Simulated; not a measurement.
# SnSeS (P3m1): further runs

One crystal, SnSeS, is run at these levels: PBEsol; tasks: single point, equation of state.

Everything below comes from runs of the program. Logs are shortened: lines on timing, memory, paths and dates and some standing lists are left out, and cuts for length are marked.

## (1) Starting point

The structure is trigonal, space group P3m1 (No. 156). The conventional cell has a = 3.760 Å, b = 3.760 Å, c = 6.364 Å, α = 90.00°, β = 90.00°, γ = 120.00°. Sn (site symmetry 3m) has 3 S at 2.61 Å and 3 Se at 2.69 Å as nearest neighbours. Around Se (site symmetry 3m) lie 3 Sn at 2.69 Å. S (site symmetry 3m) is surrounded by 3 Sn at 2.61 Å.

The cell comes from a database or a generator and needn't be the stable form of this composition.

## (2) Single point, PBEsol, 24.42 Å³/atom (volume scaled by 0.94)

input.yaml reads:

```yaml
crystal:
  lattice:
    - [3.6834423407, 0.0, 0.0]
    - [-1.8417211703, 3.1899546404, 0.0]
    - [0.0, 0.0, 6.2341104953]
  atoms:
    - { symbol: Sn, position: [0.3333333333, 0.6666666667, 0.00764606] }
    - { symbol: Se, position: [0.0, 0.0, 0.7577104] }
    - { symbol: S, position: [0.6666666667, 0.3333333333, 0.23464454] }
kpoints:
  mp_grid: { grid: [8, 8, 4] }
scf:
  occupations: { method: fermi_dirac, width: 0.05 }
hamiltonian:
  xc: pbesol
  pseudopotentials: { kind: all_electron, lapw: { basis_error: 0.002 } }
output:
  forces: true
  stress: true
  eigenvalues: true
```

Potentials or basis: all-electron LAPW, scalar-relativistic.

Run with:

```console
$ dft run input.yaml --threads 2 --pin off --max-ram 6144MiB --backend cpu --events-out ev --progress --plain --runs-dir out
```

Output:

```text
Warning: RAYON_NUM_THREADS=2 ignored (pool sized by the plan → 2); use --threads N
LAPW: plane waves up to 8.096 Å⁻¹, error target 2.0e-3 eV per atom; small_component_spin mean_spin; S in spheres of 1.182 Å, 14 of its electrons in bands, Dirac shells []; Se in spheres of 1.264 Å, 24 of its electrons in bands, Dirac shells []; Sn in spheres of 1.372 Å, 22 of its electrons in bands, Dirac shells [] (how accurate: hamiltonian.pseudopotentials.lapw.basis_error, Limitations)
Engine: dft, aarch64-unknown-linux-gnu
Pseudopotentials: kind: all_electron
Pseudopotential: Sn, LAPW, valence charge 22, lapw/all_electron/scalar/gaussian/Sn, Koelling and Harmon's equation, gaussian nucleus
Pseudopotential: Se, LAPW, valence charge 24, lapw/all_electron/scalar/gaussian/Se, Koelling and Harmon's equation, gaussian nucleus
Pseudopotential: S, LAPW, valence charge 14, lapw/all_electron/scalar/gaussian/S, Koelling and Harmon's equation, gaussian nucleus
Functional definition: PBEsol
  exchange = pbesol_x
  correlation = pbesol_c
Crystal: 3 atoms, lattice volume = 73.251 Å³
Basis set: ecut = 249.7561927446523 eV, 665 PW (Γ), exchange–correlation at level 2
Bands: 36, of which v1, the nominal top of the filled ones, is band 30 counted from 1 (29 counted from 0)
Symmetry: 6 space group operations
Space group: P3m1 (ITA 156), of the structure as read, at distance tolerance 4.2e-5 Å
k-points: 35 of 256 (time reversal used)
Non-local potential: Sn, projectors of the file, none
Non-local potential: Se, projectors of the file, none
Non-local potential: S, projectors of the file, none
Initial density: superposition of atomic densities (chi_scale 0.1, normalization cell, long waves kept (reshape's long-wave potential 0.17 eV rms))
Initial wavefunctions: plane waves of lowest kinetic energy (no species holds an atomic orbital)
Functional: x = pbesol(κ = 0.804, μ = 0.12345679012345678), c = pbesol(β = 0.046)
iter 1 solved again at ethr=1.74e-3 eV; its pass at ethr=1.00e-1 eV (dr2=1.04e0 eV) is discarded
SCF iter   1: F=—  HF=-244942.808407 eV  |F-HF|=—  |Δ(HF+E_count)|=         —  Δρ=3.09e-2  dr2=1.04e0  ethr=1.74e-3  ⟨swp⟩=2.0  Hψ=8323  notcnv=0
preconditioner: auto → Resta (q_TF=auto, 2.639 Å⁻¹)  ε∞=2.8  [insulator: Δε(μ)=1.326 eV  Ē_g=16.695 eV  σ=0.050 eV  W_gap=1.00  n_scr=22 (ndim 8)  ℏωp=22.1 eV  f_vac=0.163  D(μ)=0.00/eV (n_scr^D=0)  ε∞_Penn≈2.8]
SCF iter   2: F=—  HF=-244942.443866 eV  |F-HF|=—  |Δ(HF+E_count)|=   3.65e-1  Δρ=1.32e-2  dr2=1.55e-1  ethr=1.74e-3  ⟨swp⟩=2.5  Hψ=3915  notcnv=0
SCF iter   3: F=—  HF=-244942.413289 eV  |F-HF|=—  |Δ(HF+E_count)|=   3.06e-2  Δρ=6.18e-3  dr2=3.52e-2  ethr=2.59e-4  ⟨swp⟩=2.0  Hψ=3867  notcnv=0
iter 4 solved again at ethr=2.48e-6 eV; its pass at ethr=5.86e-5 eV (dr2=1.49e-3 eV) is discarded
SCF iter   4: F=—  HF=-244942.410188 eV  |F-HF|=—  |Δ(HF+E_count)|=         —  Δρ=1.23e-3  dr2=1.49e-3  ethr=2.48e-6  ⟨swp⟩=2.0  Hψ=6286  notcnv=0
the basis was enlarged: its passes take 98.2 KiB over the memory plan, 2 of 2 planned eigensolver slots
SCF iter   5: F=—  HF=-244942.410422 eV  |F-HF|=—  |Δ(HF+E_count)|=   2.34e-4  Δρ=2.65e-4  dr2=5.91e-5  ethr=2.48e-6  ⟨swp⟩=2.1  Hψ=3679  notcnv=0
SCF iter   6: F=—  HF=-244942.410481 eV  |F-HF|=—  |Δ(HF+E_count)|=   5.83e-5  Δρ=1.13e-4  dr2=1.38e-5  ethr=9.85e-8  ⟨swp⟩=3.0  Hψ=3801  notcnv=0
SCF iter   7: F=—  HF=-244942.410490 eV  |F-HF|=—  |Δ(HF+E_count)|=   9.25e-6  Δρ=5.44e-5  dr2=3.01e-6  ethr=2.31e-8  ⟨swp⟩=3.0  Hψ=3787  notcnv=0
SCF iter   8: F=—  HF=-244942.410495 eV  |F-HF|=—  |Δ(HF+E_count)|=   4.97e-6  Δρ=1.58e-5  dr2=3.20e-7  ethr=5.02e-9  ⟨swp⟩=3.0  Hψ=3854  notcnv=0
SCF iter   9: F=-244942.410496 eV  HF=-244942.410496 eV  |F-HF|=3.90e-8  |Δ(HF+E_count)|=   7.35e-7  Δρ=5.24e-6  dr2=3.76e-8  ethr=5.34e-10  ⟨swp⟩=3.0  Hψ=3911  notcnv=0
SCF 1 converged in 9 iterations: F = -244942.410496 eV  dr2 = 3.76e-8
SCF converged after 9 iterations
Free energy (F): -244942.410496 eV
Harris-Foulkes:  -244942.410496 eV  (|F-HF|=3.90e-8)
Internal energy: -244942.410492 eV  (E = F + TS)
E sigma→0 (E₀):  -244942.410494 eV
Entropy (-TS):   -0.000004 eV (-0.001 meV/atom)
Fermi energy:    9.232220 eV
--- Per-component energies (eV) ---
  E_band       = -3599.965663
  E_kinetic    = 255227.465578
  E_xc         = -7454.576143
  E_electrostatic = -492715.299927  (all electrons and nuclei)
  E_smearing   = -0.000004  (= −TS)
  E_closure    = 0.000000  (closes the sum)
  E_atoms      = -244928.928198  (free atoms, spherical and without spin; not in F)
  Σ components = -244942.410496   (vs F -244942.410496, Δ=0.00e0)
  Basis errors (estimates in eV, not in F): energy 6.7e-4 per atom: plane waves 5.8e-4 (3.4e-4 summed), levels above the bands 1.4e-72, relativity 4.5e-8, radial functions 8.4e-5, core shells 8.2e-8; eigenvalues (radial functions only) 2.1e-6; not estimated: angular momenta, meshes, grids; target (lapw.basis_error) 2.0e-3; muffin-tin radii S 1.182 Å, Se 1.264 Å, Sn 1.372 Å
--- Forces (eV/Å), atoms counted from 1 ---
  atom   1  Sn     0.00000000     0.00000000     0.05384825
  atom   2  Se    -0.00000000    -0.00000000    -0.70251314
  atom   3  S      0.00000000     0.00000000     0.64867713
  max |Σ_I F_I| component: 1.22e-5 eV/Å
--- Stress (GPa, compression-positive) ---
        3.810006      -0.000000       0.000000
       -0.000000       3.810006       0.000000
        0.000000       0.000000       4.230776
  P = ⅓ Tr σ = 3.9503 GPa (39.503 kbar)
--- Band table (eV; the first three rows and the last of 35) ---
  k-point 0: bands = ["-197.8124", "-195.6622", "-140.7352", "-140.7352", "-140.6787", "-137.4876", "-137.4876", "-137.4583", "-120.1664", "-76.0129", "-76.0129", "-76.0073", "-37.9323", "-37.9323", "-37.9109", "-37.9109", "-37.9015", "-12.4253", "-12.4253", "-12.3759", "-12.3516", "-12.3516", "-5.4740", "-3.5224", "2.8280", "7.6893", "7.6893", "8.3610", "8.6442", "8.6442", "10.2731", "11.9616", "13.6599", "13.6599", "16.6854", "17.7786"]
  k-point 1: bands = ["-197.8124", "-195.6622", "-140.7352", "-140.7352", "-140.6787", "-137.4876", "-137.4876", "-137.4583", "-120.1664", "-76.0129", "-76.0129", "-76.0073", "-37.9323", "-37.9323", "-37.9109", "-37.9109", "-37.9015", "-12.4253", "-12.4253", "-12.3758", "-12.3516", "-12.3516", "-5.4251", "-3.6360", "3.1785", "7.4658", "7.6810", "7.6810", "8.6704", "8.6704", "10.8975", "12.0079", "13.5714", "13.5714", "16.9071", "17.5691"]
  k-point 2: bands = ["-197.8124", "-195.6622", "-140.7352", "-140.7352", "-140.6787", "-137.4876", "-137.4876", "-137.4583", "-120.1664", "-76.0129", "-76.0129", "-76.0073", "-37.9323", "-37.9323", "-37.9108", "-37.9108", "-37.9015", "-12.4253", "-12.4253", "-12.3758", "-12.3516", "-12.3516", "-5.3710", "-3.7519", "3.6181", "6.6943", "7.6731", "7.6731", "8.6965", "8.6965", "11.2936", "12.0640", "13.4865", "13.4865", "17.1452", "17.3980"]
  k-point 34: bands = ["-197.8124", "-195.6622", "-140.7352", "-140.7352", "-140.6787", "-137.4876", "-137.4876", "-137.4583", "-120.1664", "-76.0133", "-76.0132", "-76.0072", "-37.9319", "-37.9315", "-37.9111", "-37.9110", "-37.9009", "-12.4718", "-12.4329", "-12.3625", "-12.3384", "-12.3248", "-3.1656", "-2.9040", "1.2227", "4.1679", "4.5543", "5.2993", "7.9521", "8.2003", "11.2355", "13.7818", "13.7903", "15.3141", "16.4218", "16.9555"]
```

Wall time 22 s (2 threads of Arm Neoverse V1, shared host); peak memory 0.38 GiB.

Results:

```yaml
Free_energy: -244942.4105 eV
Pressure: 4.0 GPa
Largest_force: 0.703 eV/Å
Band_gap_on_the_k_mesh: 1.03 eV, indirect (least direct gap 1.50 eV)
```

Caveat: spin-orbit coupling is left out, which moves the levels of the heavy elements; this functional lacks dispersion, which binds the layers, so the pressure and a relaxed spacing across them are unreliable.

## (3) Single point, PBEsol, 24.94 Å³/atom (volume scaled by 0.96)

Changes to input.yaml since step 2:

```diff
@@ -2,5 +2,5 @@
   lattice:
-    - [3.6834423407, 0.0, 0.0]
-    - [-1.8417211703, 3.1899546404, 0.0]
-    - [0.0, 0.0, 6.2341104953]
+    - [3.7093829301, 0.0, 0.0]
+    - [-1.8546914651, 3.2124198498, 0.0]
+    - [0.0, 0.0, 6.2780141284]
   atoms:
```

Potentials or basis: all-electron LAPW, scalar-relativistic.

Run with:

```console
$ dft run input.yaml --threads 2 --pin off --max-ram 6144MiB --backend cpu --events-out ev --progress --plain --runs-dir out
```

Wall time 22 s (2 threads of Arm Neoverse V1, shared host); peak memory 0.38 GiB.

It converged, with:

```
Free energy            : -244942.4402 eV
Pressure               : 2.2 GPa
Largest force          : 0.463 eV/Å
Band gap on the k mesh : 1.00 eV, indirect (least direct gap 1.46 eV)
```

Caveat: spin-orbit coupling is left out, which moves the levels of the heavy elements; this functional lacks dispersion, which binds the layers, so the pressure and a relaxed spacing across them are unreliable.

## (4) Single point, PBEsol, 25.46 Å³/atom (volume scaled by 0.98)

Changes to input.yaml since step 3:

```diff
@@ -2,5 +2,5 @@
   lattice:
-    - [3.7093829301, 0.0, 0.0]
-    - [-1.8546914651, 3.2124198498, 0.0]
-    - [0.0, 0.0, 6.2780141284]
+    - [3.7349656898, 0.0, 0.0]
+    - [-1.8674828449, 3.2345751696, 0.0]
+    - [0.0, 0.0, 6.3213121458]
   atoms:
```

Run with:

```console
$ dft run input.yaml --threads 2 --pin off --max-ram 6144MiB --backend cpu --events-out ev --progress --plain --runs-dir out
```

It took 21 s on 2 threads of Arm Neoverse V1, shared host; peak memory 0.38 GiB.

It converged, with:

```yaml
Free_energy: -244942.4540 eV
Pressure: 0.7 GPa
Largest_force: 0.244 eV/Å
Band_gap_on_the_k_mesh: 0.96 eV, indirect (least direct gap 1.41 eV)
```

Caveat: spin-orbit coupling is left out, which moves the levels of the heavy elements; this functional lacks dispersion, which binds the layers, so the pressure and a relaxed spacing across them are unreliable.

## (5) Single point, PBEsol, 25.98 Å³/atom

Changes to input.yaml since step 4:

```diff
@@ -2,5 +2,5 @@
   lattice:
-    - [3.7349656898, 0.0, 0.0]
-    - [-1.8674828449, 3.2345751696, 0.0]
-    - [0.0, 0.0, 6.3213121458]
+    - [3.76020271, 0.0, 0.0]
+    - [-1.880101355, 3.2564310702, 0.0]
+    - [0.0, 0.0, 6.36402501]
   atoms:
```

Run with:

```console
$ dft run input.yaml --threads 2 --pin off --max-ram 6144MiB --backend cpu --events-out ev --progress --plain --runs-dir out
```

Run time: 20 s. Hardware: 2 threads of Arm Neoverse V1, shared host; peak memory 0.37 GiB.

Results (log left out):

```
Free energy            : -244942.4536 eV
Pressure               : -0.7 GPa
Largest force          : 0.049 eV/Å
Band gap on the k mesh : 0.93 eV, indirect (least direct gap 1.32 eV)
```

Caveat: spin-orbit coupling is left out, which moves the levels of the heavy elements; this functional lacks dispersion, which binds the layers, so the pressure and a relaxed spacing across them are unreliable.

## (6) Single point, PBEsol, 26.50 Å³/atom (volume scaled by 1.02)

Changes to input.yaml since step 5:

```diff
@@ -2,5 +2,5 @@
   lattice:
-    - [3.76020271, 0.0, 0.0]
-    - [-1.880101355, 3.2564310702, 0.0]
-    - [0.0, 0.0, 6.36402501]
+    - [3.7851054404, 0.0, 0.0]
+    - [-1.8925527202, 3.2779974674, 0.0]
+    - [0.0, 0.0, 6.4061720993]
   atoms:
```

Potentials or basis: all-electron LAPW, scalar-relativistic.

Run with:

```console
$ dft run input.yaml --threads 2 --pin off --max-ram 6144MiB --backend cpu --events-out ev --progress --plain --runs-dir out
```

Run time: 20 s. Hardware: 2 threads of Arm Neoverse V1, shared host; peak memory 0.37 GiB.

It converged, with:

- Free energy: -244942.4404 eV
- Pressure: -1.9 GPa
- Largest force: 0.143 eV/Å
- Band gap on the k mesh: 0.89 eV, indirect (least direct gap 1.23 eV)

Caveat: spin-orbit coupling is left out, which moves the levels of the heavy elements; this functional lacks dispersion, which binds the layers, so the pressure and a relaxed spacing across them are unreliable.

## (7) Single point, PBEsol, 27.01 Å³/atom (volume scaled by 1.04)

Changes to input.yaml since step 6:

```diff
@@ -2,5 +2,5 @@
   lattice:
-    - [3.7851054404, 0.0, 0.0]
-    - [-1.8925527202, 3.2779974674, 0.0]
-    - [0.0, 0.0, 6.4061720993]
+    - [3.8096847359, 0.0, 0.0]
+    - [-1.904842368, 3.2992837617, 0.0]
+    - [0.0, 0.0, 6.447771785]
   atoms:
```

Run with:

```console
$ dft run input.yaml --threads 2 --pin off --max-ram 6144MiB --backend cpu --events-out ev --progress --plain --runs-dir out
```

It took 20 s on 2 threads of Arm Neoverse V1, shared host; peak memory 0.37 GiB.

The run converged. Its results:

| Quantity | Value |
| --- | --- |
| Free energy | -244942.4160 eV |
| Pressure | -3.0 GPa |
| Largest force | 0.313 eV/Å |
| Band gap on the k mesh | 0.86 eV, indirect (least direct gap 1.15 eV) |

Caveat: spin-orbit coupling is left out, which moves the levels of the heavy elements; this functional lacks dispersion, which binds the layers, so the pressure and a relaxed spacing across them are unreliable.

## (8) Single point, PBEsol, 27.53 Å³/atom (volume scaled by 1.06)

Changes to input.yaml since step 7:

```diff
@@ -2,5 +2,5 @@
   lattice:
-    - [3.8096847359, 0.0, 0.0]
-    - [-1.904842368, 3.2992837617, 0.0]
-    - [0.0, 0.0, 6.447771785]
+    - [3.833950898, 0.0, 0.0]
+    - [-1.916975449, 3.3202988745, 0.0]
+    - [0.0, 0.0, 6.4888415024]
   atoms:
```

Run with:

```console
$ dft run input.yaml --threads 2 --pin off --max-ram 6144MiB --backend cpu --events-out ev --progress --plain --runs-dir out
```

Wall time 20 s (2 threads of Arm Neoverse V1, shared host); peak memory 0.37 GiB.

It converged, with:

```
Free energy            : -244942.3816 eV
Pressure               : -4.0 GPa
Largest force          : 0.469 eV/Å
Band gap on the k mesh : 0.83 eV, indirect (least direct gap 1.07 eV)
```

Caveat: spin-orbit coupling is left out, which moves the levels of the heavy elements; this functional lacks dispersion, which binds the layers, so the pressure and a relaxed spacing across them are unreliable.

## (9) Equation of state, PBEsol

Potentials or basis: all-electron LAPW, scalar-relativistic.

No new run: the results of the series are fitted here.

Results:

```
Equilibrium volume                        : 25.70 Å³/atom
Bulk modulus at fixed shape and positions : 68 GPa
Pressure derivative of the bulk modulus   : 4.7
```

Energy against volume, from the lowest point:
```csv
volume (Å³/atom),energy (meV/atom)
24.417,14.49
24.936,4.58
25.456,0.00
25.975,0.13
26.495,4.51
27.015,12.65
27.534,24.13
```

Caveat: the cell was scaled at fixed shape and fractional positions, which overstates the stiffness of a crystal with free parameters, most of all of layers and chains; this functional lacks dispersion, which binds the layers, so the pressure and a relaxed spacing across them are unreliable.
